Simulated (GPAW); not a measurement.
# MoP (Pm) in GPAW: single point with PBE

Aim: the single point of MoP with PBE.

Everything below comes from runs of GPAW 26.7.0. Logs are shortened: lines on timing, memory, paths and dates and some standing lists are left out, and cuts for length are marked. The log counts tension as positive stress, the text compression.

## (1) The cell of the first run

It takes space group Pm (No. 6, monoclinic). The conventional cell has a = 3.195 Å, b = 3.191 Å, c = 3.223 Å, α = 90.00°, β = 119.14°, γ = 90.00°. Mo (site symmetry m) has 6 P at 2.44 to 2.46 Å as nearest neighbours. Around P (site symmetry m) lie 6 Mo at 2.44 to 2.46 Å.

## (2) Single point, PBE (strain = 0.02)

run.py

```python
from ase import Atoms
from ase.dft.bandgap import bandgap
from ase.io import write
from ase.units import GPa
from gpaw import GPAW, PW

atoms = Atoms(['Mo', 'P'],
              cell=[[3.223, 0.03223, 0.0],
                    [-1.5835880012, 2.7750848764, 0.0],
                    [0.0, 0.0, 3.191]],
              scaled_positions=[[0.0, 0.0, 0.0],
                                [0.3333333333, 0.6666666667, 0.5]],
              pbc=True)

calc = GPAW(mode=PW(600),
            xc='PBE',
            kpts={'size': (10, 10, 8), 'gamma': True},
            occupations={'name': 'fermi-dirac', 'width': 0.05},
            nbands=20,
            convergence={'density': 1e-05, 'energy': 1e-05},
            maxiter=150,
            txt='gpaw.txt')
atoms.calc = calc
energy = atoms.get_potential_energy()
forces = atoms.get_forces()
stress = atoms.get_stress()
calc.write('gs.gpw')
write('result.traj', atoms)
print(f'Energy: {energy:.6f} eV')
print('Forces (eV/A):')
print(forces.round(4))
print('Stress (GPa):', (stress / GPa).round(3))
print('Fermi level:', round(calc.get_fermi_level(), 4), 'eV')
print(f'Gap: {bandgap(calc)[0]:.4f} eV, direct: {bandgap(calc, direct=True)[0]:.4f} eV')
```

Potentials or basis: GPAW PAW data sets (gpaw-data 1.2.1), pw.

Command:

```bash
$ OMP_NUM_THREADS=1 python run.py
```

gpaw.txt:

```text
__  _  _
 | _ |_)|_||  |
 |__||  | ||/\| - 26.7.0

Input parameters:
  mode=PW(ecut=600.0),
  convergence={'density': 1e-05, 'energy': 1e-05},
  kpts=MonkhorstPack(size=(10, 10, 8), gamma=True),
  maxiter=150,
  nbands=20,
  occupations=Occupations(name='fermi-dirac', width=0.05),
  xc=XC(name='PBE')

Diagonalizing LCAO Hamiltonian
Converting LCAO to pw mode

         P

       Mo

Atoms  # Å, Bohr magnetons
|   | symbol |        x |        y |        z |    initial magnetic moments |
|---|--------|----------|----------|----------|-----------------------------|
| 0 |     Mo | 0.000000 | 0.000000 | 0.000000 | ( 0.0000,  0.0000,  0.0000) |
| 1 |      P | 0.018608 | 1.860800 | 1.595500 | ( 0.0000,  0.0000,  0.0000) |

Unit cell  # Å
| periodic |         x |        y |        z |  lengths |     angles |
|----------|-----------|----------|----------|----------|------------|
|      yes |  3.223000 | 0.032230 | 0.000000 | 3.223161 |  90.000000 |
|      yes | -1.583588 | 2.775085 | 0.000000 | 3.195129 |  90.000000 |
|      yes |  0.000000 | 0.000000 | 3.191000 | 3.191000 | 119.138082 |

Number of symmetries: 2
Symmetry operations  # r_c * U_cc + t_c -> r_c
|   | kind |            matrix            |
|---|------|------------------------------|
| 0 |  E   |  1, 0, 0,  0, 1, 0,  0, 0, 1 |
| 1 |  σ   |  1, 0, 0,  0, 1, 0,  0, 0,-1 |

BZ-sampling:
  Number of BZ points: 800
  Number of IBZ points: 260

  Monkhorst-Pack size: [10, 10, 8]
  Monkhorst-Pack shift: [0.05, 0.05, 0.0625]

K-points  # in reciprocal-cell coordinates
|     |                                coordinates |     weight |
|-----|--------------------------------------------|------------|
|   0 | (  0.00000000,   0.00000000,   0.00000000) | 0.00125000 |
|   1 | (  0.00000000,   0.00000000,   0.12500000) | 0.00250000 |
|   2 | (  0.00000000,   0.00000000,   0.25000000) | 0.00250000 |
|   3 | (  0.00000000,   0.00000000,   0.37500000) | 0.00250000 |
|   4 | (  0.00000000,   0.00000000,   0.50000000) | 0.00125000 |
|   5 | (  0.00000000,   0.10000000,   0.00000000) | 0.00250000 |
|   6 | (  0.00000000,   0.10000000,   0.12500000) | 0.00500000 |
|   7 | (  0.00000000,   0.10000000,   0.25000000) | 0.00500000 |
|   8 | (  0.00000000,   0.10000000,   0.37500000) | 0.00500000 |
|   9 | (  0.00000000,   0.10000000,   0.50000000) | 0.00250000 |
| ... |                                            |            |
| 259 | (  0.50000000,   0.50000000,   0.50000000) | 0.00125000 |

Plane wave coefficients: 974
Cutoff: 600.0 eV

Spin-components: 1 (collinear spins)
Bands:           20
Projectors:      11
Spin-degeneracy: 2
Datatype:        complex128

Parallelization:
  kpt:    1
  domain: 1
  band:   1

Density:
  Valence electrons: 19.0
  Components: 1
  Grid points: [20 20 20]
  Charge: 0.0  # |e|

Potential:
  Grid points: [20 20 20]

species:
  Mo:
    name:    Molybdenum
    Z:       42.0
    valence: 14
    core:    28
    charge:  0.0  # [|e|]
    compensation charges:
      type: gauss
      rc: 0.38  # [Å]
      lmax: 2
    cutoffs:
      filter: 2.16  # [Å]
      core: 1.42  # [Å]
    projectors
    | kind |    occ | energy [eV] | rcut [Å] |
    |------|--------|-------------|----------|
    |   4s |  2.000 |     -64.307 |    1.238 |
    |   5s |  1.000 |      -4.084 |    1.238 |
    |   4p |  6.000 |     -38.491 |    1.296 |
    |   5p |  0.000 |      -1.044 |    1.296 |
    |   4d |  5.000 |      -3.754 |    1.296 |
    |    d |        |      23.458 |    1.296 |

    Using partial waves for Mo as LCAO basis

  P:
    name:    Phosphorus
    Z:       15.0
    valence: 5
    core:    10
    charge:  0.0  # [|e|]
    compensation charges:
      type: gauss
      rc: 0.30  # [Å]
      lmax: 2
    cutoffs:
      filter: 1.69  # [Å]
      core: 1.81  # [Å]
    projectors
    | kind |    occ | energy [eV] | rcut [Å] |
    |------|--------|-------------|----------|
    |   3s |  2.000 |     -13.968 |    0.953 |
    |   3p |  3.000 |      -5.506 |    0.953 |
    |    s |        |      13.244 |    0.953 |
    |    p |        |      21.705 |    0.953 |
    |    d |        |       0.000 |    0.953 |

    Using partial waves for P as LCAO basis

Reference energy: -119436.986290  # eV

eigensolver:
  PPCG
  Converge bands: occupied
  niter=2

density mixing:
  MSR1-Mixer
  Pratt-step length: 0.05
  Maximum mixing coefficient: 0.75
  Old densities: 10
  SVD Regularization: 0.005
  Good broyden scale: 1.0
  Trust region scale: 1.0
  Backstep threshold: 4.0
  History deletion threshold: 6.0
  Fourier metric: weight=20.0, sigma=0.015

occupation numbers:
  Fermi-Dirac:
    width: 0.0500  # eV

poisson solver:
  ecut: 4800.0  # eV

xc functional:
  name: PBE with 2 nearest neighbor stencil

convergence criteria:
[... 6 lines left out ...]
|iter     | |      energy | eigst |  dens |
|---------|-|-------------|-------|-------|
|iter:   1| |  -19.121973 | +0.53 |       |
|iter:   2| |  -18.783337 | -1.90 | -0.98 |
|iter:   3| |  -17.968363 | -1.27 | -1.05 |
|iter:   4| |  -17.961834 | -2.90 | -1.64 |
|iter:   5| |  -17.963617 | -3.12 | -1.91 |
|iter:   6| |  -17.963693 | -4.57 | -2.59 |
|iter:   7| |  -17.963685c| -5.76 | -3.35 |
|iter:   8| |  -17.963685c| -7.45c| -4.09 |
|iter:   9| |  -17.963685c| -7.53c| -4.82 |
|iter:  10| |  -17.963685c| -8.55c| -5.52c|

Converged in 10 steps
Energy contributions relative to reference atoms: (reference = -119436.986290)

Energy contributions:
  Kinetic:          -3.690739
  Coulomb:           0.270138
  Zero:             -0.322688
  External:          0.000000
  Xc:              -14.218235
  Entropy:          -0.004321
  Spinorbit:         0.000000
  ----------------------------
  Free energy:     -17.965846
  Extrapolated:    -17.963685

dipole moment: (-7.918468, -9.405041, -11.889170)  # |e|*Ang

Fermi level: 12.437
Eigenvalues  # (at kpt = [0.000, 0.000, 0.000])
| band index |      eig [eV] | occ [0-2] |
|------------|---------------|-----------|
|          0 |       -48.796 |     2.000 |
|          1 |       -22.990 |     2.000 |
|          2 |       -22.778 |     2.000 |
|          3 |       -22.759 |     2.000 |
|          4 |        -1.464 |     2.000 |
|          5 |         8.304 |     2.000 |
[... 9 lines left out ...]
|         15 |        21.422 |     0.000 |
|         16 |        21.570 |     0.000 |
|        ... |               |           |
|         19 |        30.779 |     0.000 |

No gap
No difference between direct/indirect transitions

Forces  # eV/Ang
|        x |        y |       z |
|----------|----------|---------|
| -0.15164 |  0.00337 | 0.00000 |  # Mo   0
|  0.15163 | -0.00337 | 0.00000 |  # P    1

Stress tensor  # eV/Ang^3
|         x |         y |         z |
|-----------|-----------|-----------|
| -0.020035 |  0.017492 |  0.000000 |
|  0.017492 | -0.020345 |  0.000000 |
|  0.000000 |  0.000000 | -0.016407 |

# Writing to gs.gpw (mode='')
```

Run time: 63 s. Hardware: 1 thread of Arm Neoverse V2, shared host; peak memory 0.26 GiB.

What came out:

```yaml
Free_energy: -17.9658 eV
Pressure: 3.0 GPa
Largest_force: 0.152 eV/Å
Band_gap_on_the_k_mesh: none (metal or under the smearing width)
```

Forces on the atoms (eV/Å):
```
Mo  -0.152  0.003  0.000
P    0.152 -0.003  0.000
```

Levels at points of the mesh, in eV from the Fermi level:
| k point | band 8 | band 9 | band 10 | band 11 | band 12 | band 13 |
| --- | --- | --- | --- | --- | --- | --- |
| (0.00, 0.00, 0.00) | -3.14 | -0.71 | 0.28 | 0.32 | 4.03 | 4.23 |
| (0.00, 0.00, 0.50) | -2.64 | -1.76 | -1.53 | 1.31 | 2.82 | 3.08 |
| (0.00, 0.50, 0.00) | -3.69 | -1.27 | -0.41 | 1.69 | 2.37 | 4.65 |
| (0.00, 0.50, 0.50) | -4.38 | -1.03 | 1.41 | 1.82 | 3.55 | 5.09 |
| (0.50, 0.00, 0.00) | -3.71 | -1.15 | -0.35 | 1.73 | 2.33 | 4.67 |
| (0.50, 0.00, 0.50) | -4.26 | -1.12 | 1.38 | 1.79 | 3.59 | 5.00 |
| (0.50, 0.50, 0.00) | -3.67 | -1.39 | -0.46 | 1.69 | 2.37 | 4.63 |
| (0.50, 0.50, 0.50) | -4.50 | -0.93 | 1.46 | 1.83 | 3.50 | 5.18 |

Caveat: the density grid can change from cell to cell, which puts small steps into energies and stress.
